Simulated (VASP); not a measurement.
## In2Pt (Damiaoite): single point with PBEsol

The system is In2Pt (Damiaoite).

```
In Pt
1.0
     0.00000    3.18200    3.18200
     3.18200    0.00000    3.18200
     3.18200    3.18200    0.00000
In Pt
2 1
Direct
  0.25000 0.25000 0.25000
  0.75000 0.75000 0.75000
  0.00000 0.00000 0.00000
```

```json
{
 "Program": "VASP 6.6.1",
 "Task": "single point",
 "Functional": "PBEsol",
 "Potentials or basis": "VASP PAW PBE potentials, release 64 (In_d, Pt)",
 "Cutoff": "520 eV",
 "k mesh": "6 × 6 × 6",
 "Occupations": "fermi-dirac, width 0.1 eV",
 "Spin": "no spin polarisation",
 "Dipole correction": "no",
 "Further INCAR settings": "ALGO = Fast; EDIFF = 1e-07; NBANDS = 25"
}
```

```json
{
  "Pressure": "0.5 GPa",
  "Band gap on the k mesh": "none (metal or under the smearing width)"
}
```

Levels at points of the mesh, in eV from the Fermi level:
| k point | band 15 | band 16 | band 17 | band 18 | band 19 | band 20 | band 21 | band 22 |
| --- | --- | --- | --- | --- | --- | --- | --- | --- |
| (0.00, 0.00, 0.00) | -2.82 | -2.82 | 1.06 | 4.48 | 4.48 | 4.48 | 4.79 | 4.79 |
| (0.50, 0.00, 0.00) | -3.00 | -2.82 | -2.82 | 1.50 | 1.50 | 3.28 | 3.47 | 4.88 |
| (0.50, 0.50, 0.00) | -3.04 | -2.85 | -2.53 | -1.53 | -1.53 | 1.59 | 3.54 | 10.20 |

Run time: 22 s on 1 thread of Intel(R) Xeon(R) 6975P-C (Granite Rapids), with other jobs on the host, peak memory 0.21 GiB.

Caveat: the PAW data sets were made with another functional, which shifts forces and pressure a little. The run has no spin-orbit coupling, so splittings on Pt are missing.
